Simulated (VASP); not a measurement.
# TiB (F-43m) in VASP: density of states with PBE

Aim: the density of states of TiB with PBE.

Everything below comes from runs of VASP 6.6.1. Logs are shortened: lines on timing, memory, paths and dates and some standing lists are left out, and cuts for length are marked.

## 1. The crystal as given

It takes space group F-43m (No. 216, cubic). Conventional cell: a = 4.960 Å, b = 4.960 Å, c = 4.960 Å, α = 90.00°, β = 90.00°, γ = 90.00°. Around Ti (site symmetry -43m) lie 4 B at 2.15 Å. B (site symmetry -43m) is surrounded by 4 Ti at 2.15 Å.

## 2. Density of states, PBE

Input file POSCAR:

```
TiB
1.0
    0.0000000000      2.4798190218      2.4798190218
    2.4798190218      0.0000000000      2.4798190218
    2.4798190218      2.4798190218      0.0000000000
Ti B
1 1
Direct
    0.7500000000      0.7500000000      0.7500000000
    0.0000000000      0.0000000000      0.0000000000
```

Input file INCAR.step1:

```
PREC = Accurate
ENCUT = 520
EDIFF = 1E-6
ISMEAR = 0
SIGMA = 0.1
LREAL = F
LASPH = T
NELM = 100
ALGO = Normal
ISIF = 2
LWAVE = F
LCHARG = T
LMAXMIX = 4
GGA = PE
NBANDS = 14
```

Input file KPOINTS.step1:

```
regular mesh
0
Gamma
  14 14 14
```

Input file INCAR.step2:

```
PREC = Accurate
ENCUT = 520
EDIFF = 1E-6
ISMEAR = -5
SIGMA = 0.1
LREAL = F
LASPH = T
NELM = 100
ALGO = Normal
ISIF = 2
LWAVE = F
LCHARG = F
LMAXMIX = 4
GGA = PE
LORBIT = 11
NEDOS = 1001
ICHARG = 11
```

Input file KPOINTS.step2:

```
regular mesh
0
Gamma
  21 21 21
```

Potentials or basis: VASP PAW PBE potentials, release 64 (Ti_sv, B).

Launch:

```bash
$ cat potpaw_PBE.64/Ti_sv/POTCAR potpaw_PBE.64/B/POTCAR > POTCAR
$ cp INCAR.step1 INCAR
$ cp KPOINTS.step1 KPOINTS
$ mpirun -np 1 vasp_std > vasp.out
$ cp INCAR.step2 INCAR
$ cp KPOINTS.step2 KPOINTS
$ mpirun -np 1 vasp_std > vasp.out
```

OUTCAR:

```text
PREC = Accurate
   ENCUT = 520
   EDIFF = 1E-6
   ISMEAR = -5
   LREAL = F
   LASPH = T
   NELM = 100
   ISIF = 2
   GGA = PE
   LORBIT = 11
   ICHARG = 11

 ion  position               nearest neighbor table
   1  0.750  0.750  0.750-   2 2.15   2 2.15   2 2.15   2 2.15
   2  0.000  0.000  0.000-   1 2.15   1 2.15   1 2.15   1 2.15

  LATTYP: Found a face centered cubic cell.
 ALAT       =     4.9596380436

  Lattice vectors:

 A1 = (   0.0000000000,   2.4798190218,   2.4798190218)
 A2 = (   2.4798190218,   0.0000000000,   2.4798190218)
 A3 = (   2.4798190218,   2.4798190218,   0.0000000000)

Analysis of symmetry for initial positions (statically):
=====================================================================
 Subroutine PRICEL returns:
 Original cell was already a primitive cell.

 Routine SETGRP: Setting up the symmetry group for a
 face centered cubic supercell.

 Subroutine GETGRP returns: Found 24 space group operations
 (whereof 24 operations were pure point group operations)
 out of a pool of 48 trial point group operations.

The static configuration has the point symmetry T_d .

Analysis of symmetry for dynamics (positions and initial velocities):
=====================================================================
 Subroutine PRICEL returns:
 Original cell was already a primitive cell.

 Routine SETGRP: Setting up the symmetry group for a
 face centered cubic supercell.

 Subroutine GETGRP returns: Found 24 space group operations
 (whereof 24 operations were pure point group operations)
 out of a pool of 48 trial point group operations.

The dynamic configuration has the point symmetry T_d .

 Subroutine INISYM returns: Found 24 space group operations
 (whereof 24 operations are pure point group operations),
 and found     1 'primitive' translations

----------------------------------------------------------------------------------------

                                     Primitive cell

  volume of cell :      30.4993

  direct lattice vectors                    reciprocal lattice vectors
     0.000000000  2.479819022  2.479819022    -0.201627617  0.201627617  0.201627617
     2.479819022  0.000000000  2.479819022     0.201627617 -0.201627617  0.201627617
     2.479819022  2.479819022  0.000000000     0.201627617  0.201627617 -0.201627617

  length of vectors
     3.506993693  3.506993693  3.506993693     0.349229277  0.349229277  0.349229277

  position of ions in fractional coordinates (direct lattice)
     0.750000000  0.750000000  0.750000000
     0.000000000  0.000000000  0.000000000

  ion indices of the primitive-cell ions
   primitive index   ion index
                 1           1
                 2           2

----------------------------------------------------------------------------------------

 KPOINTS: regular mesh

Automatic generation of k-mesh.
 Grid dimensions read from file:
 generate k-points for:   21   21   21

 Generating k-lattice:

  Cartesian coordinates                     Fractional coordinates (reciprocal lattice)
    -0.009601315  0.009601315  0.009601315     0.047619048  0.000000000  0.000000000
     0.009601315 -0.009601315  0.009601315     0.000000000  0.047619048  0.000000000
     0.009601315  0.009601315 -0.009601315     0.000000000  0.000000000  0.047619048

  Length of vectors
     0.016629966  0.016629966  0.016629966

  Shift w.r.t. Gamma in fractional coordinates (k-lattice)
     0.000000000  0.000000000  0.000000000

 TETIRR: Found   1276 inequivalent tetrahedra from    55566

 Subroutine IBZKPT returns following result:
 ===========================================

 Found    286 irreducible k-points:

 Following reciprocal coordinates:
            Coordinates               Weight
  0.000000  0.000000  0.000000      1.000000
  0.047619  0.000000  0.000000      8.000000
  0.095238  0.000000  0.000000      8.000000
  0.142857  0.000000  0.000000      8.000000
  0.190476  0.000000  0.000000      8.000000
  0.238095  0.000000  0.000000      8.000000
[... 16 lines left out ...]
 -0.428571  0.047619  0.000000     24.000000
 -0.380952  0.047619  0.000000     24.000000
 [... further k-points ...]
   k-points           NKPTS =    286   k-points in BZ     NKDIM =    286   number of bands    NBANDS=     11
   number of dos      NEDOS =   1001   number of ions     NIONS =      2
   total plane-waves  NPLWV =  21952
   dimension x,y,z NGX =    28 NGY =   28 NGZ =   28
   dimension x,y,z NGXF=    56 NGYF=   56 NGZF=   56
   ions per type =               1   1
   NGX,Y,Z   is equivalent  to a cutoff of  13.27, 13.27, 13.27 a.u.
   NGXF,Y,Z  is equivalent  to a cutoff of  26.55, 26.55, 26.55 a.u.
 SYSTEM =  unknown system
   PREC   = accura    normal or accurate (medium, high low for compatibility)
   ISTART =      0    job   : 0-new  1-cont  2-samecut
   ICHARG =     11    charge: 1-file 2-atom 10-const
   ISPIN  =      1    spin polarized calculation?
   LNONCOLLINEAR =      F non collinear calculations
   LSORBIT =      F    spin-orbit coupling
   LASPH  =      T    aspherical Exc in radial PAW
   ENCUT  =  520.0 eV  38.22 Ry    6.18 a.u.   6.52  6.52  6.52*2*pi/ulx,y,z
   NELM   =    100;   NELMIN=  2; NELMDL=  0     # of ELM steps
   EDIFF  = 0.1E-05   stopping-criterion for ELM
   LREAL  =      F    real-space projection
   EDIFFG = 0.1E-04   stopping-criterion for IOM
   NSW    =      0    number of steps for IOM
   IBRION =     -1    ionic relax: 0-MD 1-quasi-New 2-CG
   NFREE  =      0    steps in history (QN), initial steepest desc. (CG)
   ISIF   =      2    stress and relaxation
   ISYM   =      2    0-nonsym 1-usesym 2-fastsym
   POTIM  = 0.5000    time-step for ionic-motion
   TEBEG  =    0.0;   TEEND  =   0.0 temperature during run
   PSTRESS=    0.0 pullay stress
   NELECT =      15.0000    total number of electrons
   NUPDOWN=      -1.0000    fix difference up-down
   EMIN   =  10.00;   EMAX   =-10.00  energy-range for DOS
   EFERMI =   0.00;   METHOD = LEGACY
   ISMEAR =    -5;   SIGMA  =   0.10  broadening in eV -4-tet -1-fermi 0-gaus
   EFERMI_NEDOS =   21; number of points for ismear=-14 and -15
   IALGO  =     38    algorithm
   IMIX   =      4    mixing-type and parameters
     AMIX     =   0.40;   BMIX     =  1.00
     AMIX_MAG =   1.60;   BMIX_MAG =  1.00
  volume/ion in A,a.u.               =      15.25       102.91
  Fermi-wavevector in a.u.,A,eV,Ry     =   1.292236  2.441972 22.720023  1.669875
  Thomas-Fermi vector in A             =   2.423957
   LORBIT       =     11    0 simple, 1 ext, 2 COOP (PROOUT), +10 PAW based schemes
   GGA     = PE    functional components
   LHFCALC =     F    Hartree Fock is set to
   AEXX    =    0.0000 exact exchange contribution
   IVDW    =     0    specifies the selected vdW correction
   LEPSILON=     F    determine dielectric tensor
   LRPA    =     F    only Hartree local field effects (RPA)
 non-spin polarized calculation
 Fermi weights with tetrahedron method with Bloechl corrections
  energy-cutoff  :      520.00
  volume of cell :       30.50
 maximum number of plane-waves:       869
 NGX is ok and might be reduce to    28

 number of electron      15.0000004 magnetization

 Free energy of the ion-electron system (eV)
  ---------------------------------------------------
  ext. energy  EPLUGINS =         0.00000000
  ---------------------------------------------------
  free energy    TOTEN  =       -13.10909372 eV

  energy without entropy =      -13.10909372  energy(sigma->0) =      -13.10909372

 E-fermi :   4.6031     XC(G=0): -10.4322

 val. band max:        4.6113922868   @ k =  -0.4286   0.3810   0.0476
 cond. band min:       4.6162870331   @ k =  -0.2857   0.2857   0.0952
 fundamental gap:      0.0048947463
 Fermi energy:         4.6031215477

 k-point     1 :       0.0000    0.0000    0.0000
  band No.  band energies     occupation
      1     -51.5598      2.00000
      2     -27.7727      2.00000
      3     -27.7727      2.00000
      4     -27.7727      2.00000
      5      -3.1161      2.00000
      6       3.6327      2.00000
      7       3.6327      2.00000
      8       3.6327      2.00000
      9       6.7633      0.00000
     10       6.7633      0.00000
     11      12.7302      0.00000

 k-point     2 :       0.0476    0.0000    0.0000
  band No.  band energies     occupation
      1     -51.5595      2.00000
      2     -27.7755      2.00000
      3     -27.7731      2.00000
      4     -27.7731      2.00000
      5      -3.0785      2.00000
      6       3.6015      2.00000
      7       3.6480      2.00000
      8       3.6480      2.00000
      9       6.7522      0.00000
     10       6.7522      0.00000
     11      12.7162      0.00000

 k-point     3 :       0.0952    0.0000    0.0000
  band No.  band energies     occupation
      1     -51.5587      2.00000
      2     -27.7835      2.00000
      3     -27.7744      2.00000
      4     -27.7744      2.00000
      5      -2.9673      2.00000
      6       3.5124      2.00000
      7       3.6917      2.00000
      8       3.6917      2.00000
      9       6.7236      0.00000
     10       6.7236      0.00000
     11      12.4091      0.00000
[... 267 lines left out ...]
 k-point    23 :      -0.4286    0.0476    0.0000
  band No.  band energies     occupation
      1     -51.5480      2.00000
      2     -27.8923      2.00000
      3     -27.7939      2.00000
      4     -27.7914      2.00000
      5      -0.9256      2.00000
      6       2.3973      2.00000
      7       4.0353      2.00000
      8       4.0885      2.00000
      9       7.0328      0.00000
     10       7.1568      0.00000
     11       7.9399      0.00000

 k-point    24 :      -0.3810    0.0476    0.0000
  band No.  band energies     occupation
      1     -51.5488      2.00000
      2     -27.8836      2.00000
      3     -27.7929      2.00000
      4     -27.7896      2.00000
      5      -1.1463      2.00000
      6       2.4946      2.00000
      7       4.0272      2.00000
      8       4.0795      2.00000
      9       6.8912      0.00000
     10       7.0869      0.00000
     11       8.3010      0.00000

 [... further k-points ...]

------------------------ aborting loop because EDIFF is reached ----------------------------------------

  FORCE on cell =-STRESS in cart. coord.  units (eV):
  Direction    XX          YY          ZZ          XY          YZ          ZX
  --------------------------------------------------------------------------------------
  -------------------------------------------------------------------------------------
  Total       -0.0152271     -0.0152271     -0.0152271     -0.0000000      0.0000000      0.0000000
  in kB       -0.7999060     -0.7999060     -0.7999060     -0.0000000      0.0000000      0.0000000
  external PRESSURE =      -0.7999060 kB  Pullay stress =       0.0000000 kB

 VOLUME and BASIS-vectors are now :
 -----------------------------------------------------------------------------
  energy-cutoff  :      520.00
  volume of cell :       30.50
      direct lattice vectors                 reciprocal lattice vectors
     0.000000000  2.479819022  2.479819022    -0.201627617  0.201627617  0.201627617
     2.479819022  0.000000000  2.479819022     0.201627617 -0.201627617  0.201627617
     2.479819022  2.479819022  0.000000000     0.201627617  0.201627617 -0.201627617

 POSITION                                       TOTAL-FORCE (eV/Angst)
 -----------------------------------------------------------------------------------
      3.71973      3.71973      3.71973        -0.000000     -0.000000     -0.000000
      0.00000      0.00000      0.00000         0.000000      0.000000      0.000000
 -----------------------------------------------------------------------------------
    total drift:                                0.000001      0.000001      0.000001

  FREE ENERGIE OF THE ION-ELECTRON SYSTEM (eV)
  ---------------------------------------------------
  free  energy   TOTEN  =       -13.1090937199 eV

  energy  without entropy=      -13.1090937199  energy(sigma->0) =      -13.10909372

 total charge

# of ion       s       p       d       tot
------------------------------------------
    1        2.224   6.120   1.968  10.311
    2        0.819   1.045   0.000   1.864
--------------------------------------------------
tot          3.043   7.164   1.968  12.175
```

It took 58 s on 1 thread of AMD EPYC 9R45 (Zen 5), shared host; peak memory 0.21 GiB.

Results:

```
Valence electrons inside the program's atomic spheres : Ti 10.31; B 1.86
```

Levels at points of the mesh, in eV from the Fermi level:
| k point | band 6 | band 7 | band 8 | band 9 | band 10 | band 11 |
| --- | --- | --- | --- | --- | --- | --- |
| (0.00, 0.00, 0.00) | -0.97 | -0.97 | -0.97 | 2.16 | 2.16 | 8.13 |

States per cell in windows of 0.5 eV (zero at the Fermi level; states under -8 eV left out):
```tsv
from (eV)	total	Ti1_d	B2_p	B2_s	Ti1_p	Ti1_s	B2_d
-8.0	0.02	0.00	0.00	0.00	0.00	0.00	0.00
-7.5	0.09	0.00	0.00	0.03	0.00	0.01	0.00
-7.0	0.14	0.00	0.00	0.05	0.00	0.02	0.00
-6.5	0.21	0.01	0.00	0.07	0.01	0.02	0.00
-6.0	0.34	0.02	0.00	0.12	0.01	0.03	0.00
-5.5	0.62	0.06	0.00	0.25	0.03	0.03	0.00
-5.0	0.60	0.09	0.00	0.26	0.04	0.01	0.00
-4.5	0.00	0.00	0.00	0.00	0.00	0.00	0.00
-4.0	0.00	0.00	0.00	0.00	0.00	0.00	0.00
-3.5	0.00	0.00	0.00	0.00	0.00	0.00	0.00
-3.0	0.08	0.02	0.02	0.00	0.00	0.01	0.00
-2.5	0.86	0.19	0.16	0.02	0.03	0.04	0.00
-2.0	0.97	0.26	0.18	0.02	0.04	0.02	0.00
-1.5	0.17	0.07	0.03	0.00	0.00	0.00	0.00
-1.0	1.79	0.76	0.38	0.00	0.03	0.04	0.00
-0.5	1.22	0.53	0.28	0.00	0.03	0.01	0.00
0.0	0.71	0.27	0.17	0.00	0.04	0.00	0.00
0.5	0.53	0.19	0.11	0.00	0.03	0.00	0.00
1.0	0.50	0.29	0.04	0.00	0.01	0.01	0.00
1.5	0.91	0.66	0.03	0.00	0.01	0.01	0.00
2.0	1.24	1.02	0.03	0.00	0.01	0.01	0.00
2.5	1.41	1.21	0.02	0.00	0.00	0.01	0.00
3.0	0.98	0.64	0.07	0.01	0.02	0.05	0.00
3.5	0.40	0.22	0.05	0.00	0.02	0.02	0.00
4.0	0.18	0.08	0.03	0.00	0.01	0.01	0.00
4.5	0.13	0.06	0.02	0.00	0.01	0.01	0.00
5.0	0.10	0.04	0.02	0.00	0.01	0.00	0.00
5.5	0.08	0.03	0.02	0.00	0.01	0.00	0.00
6.0	0.06	0.03	0.01	0.00	0.00	0.00	0.00
6.5	0.05	0.02	0.01	0.00	0.00	0.00	0.00
7.0	0.04	0.02	0.01	0.00	0.00	0.00	0.00
7.5	0.03	0.01	0.01	0.00	0.00	0.00	0.00
```

Caveat: tetrahedron occupations give inexact forces and stress in metals.
